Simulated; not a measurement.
## TaRu under changes of volume

One of the cells (15.794 Å³/atom); the others are scaled copies at fixed shape and fractional positions:

```
CELL_PARAMETERS angstrom
3.05300 0.00000 0.00000
0.00000 3.05300 0.00000
0.00000 0.00000 3.38900
ATOMIC_POSITIONS crystal
Ta 0.50000 0.50000 0.50000
Ru 0.00000 0.00000 0.00000
```

```yaml
Program: an electronic-structure code
Functional: PBEsol
Potentials_or_basis: all-electron LAPW, scalar-relativistic
Cutoff: 274 eV (chosen from the basis error)
Basis_error_allowed: 0.001 eV/atom
k_mesh: 9 × 9 × 8
Occupations: fermi-dirac, width 0.05 eV
Spin: no spin polarisation
```

```csv
volume (Å³/atom),energy over the lowest point (meV/atom),pressure (GPa)
14.846,?,?
15.162,6.33,6.2
15.478,0.00,0.3
15.794,4.69,-5.0
16.110,19.27,-9.7
16.426,42.75,-14.0
16.742,74.23,-17.8
```

Q: What does the run at 14.846 Å³/atom give?

A: Energy over the lowest point 24.94 meV/atom; pressure 12.8 GPa.

Worked out: A Birch-Murnaghan fit of order 3 (a polynomial in V^(-2/3)) to the other rows has its minimum at 15.50 Å³/atom with B0 = V·E''(V) = 272 GPa and B' = 4.2 at fixed shape and positions, which overstates the stiffness. It gives 24.92 meV/atom at 14.846 Å³/atom, against the run's 24.94, and -dE/dV = 12.8 GPa, against 12.8.

Energies are extrapolated to zero smearing.

The runs don't all hold the same shells in valence.

Timing: 7 timed runs behind this (PBEsol single point; inputs of 2 atoms) needed 31 to 43 s of wall time each (median 37 s), on one thread of AMD EPYC 7R43 (Zen 3). Launch command: `dft run input.yaml --threads 1 --pin off --max-ram 3072MiB --backend cpu --events-out ev --progress --plain --runs-dir out`. The hosts were shared, and the program was a development build.
